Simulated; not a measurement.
All-electron card of LaPd3

```xyz
4
Lattice="4.2280 0.0000 0.0000 0.0000 4.2280 0.0000 0.0000 0.0000 4.2280" Properties=species:S:1:pos:R:3 pbc="T T T"
La    0.0000    0.0000    0.0000
Pd    0.0000    2.1140    2.1140
Pd    2.1140    0.0000    2.1140
Pd    2.1140    2.1140    0.0000
```

Atom numbers follow the list: La1, Pd2, Pd3, Pd4.

The conventional cell has a = 4.228 Å, b = 4.228 Å, c = 4.228 Å, α = 90.00°, β = 90.00°, γ = 90.00°. La (atom 1) is surrounded by 12 Pd at 2.99 Å. Pd (atom 2) is surrounded by 4 La at 2.99 Å and 8 Pd at 2.99 Å.

The cell is COD entry 1523422, as deposited and not checked against the literature; nothing was relaxed.

Spin polarisation is left out, and whether a magnetic state lies lower isn't shown here.

Spin–orbit coupling is left out, though it moves levels of the heavy atoms by tenths of an eV or more.

Levels of theory: DFT, PBE, all-electron LAPW, scalar-relativistic; DFT, PBE, PAW with the program's default frozen-core files, scalar-relativistic.

For LAPW: a Γ-centred 9×9×9 k mesh, Fermi–Dirac smearing of 0.03 eV, basis error target 1 meV/atom, no spin polarisation. PAW takes a cutoff of 420 eV at this cell. The runs share mesh, smearing and spin set-up. Values come from LAPW unless marked.

```yaml
Pressure_at_this_cell: 0.18 GPa
Band_gap: "none: with an odd electron count and no spin polarisation the bands can't all be full, a metal in this set-up (spin order or a larger cell could open a gap)"
Density_of_states_at_the_Fermi_level_0.2_eV_bin: 1.18 states/eV per cell
Löwdin_charges_with_0.67_e_of_the_cell_spilling_out_of_the_atomic_basis_so_their_sizes_and_signs_hang_on_that_basis: La1 -1.23, Pd2 0.63 e
Bader_charges_from_the_PAW_run: La1 +1.41, Pd2 -0.47 e
Volume_per_atom: 127.5 bohr³
```

Time and hardware: of two timed runs behind this (inputs of 4 atoms), the shorter took 15 s of wall time and the longer 35 s, on one thread (processor not recorded). Launch command: `dft run input.yaml --threads 1 --pin off --max-ram 3072MiB --backend cpu --events-out ev --progress --plain --runs-dir out`. The program was a development build.
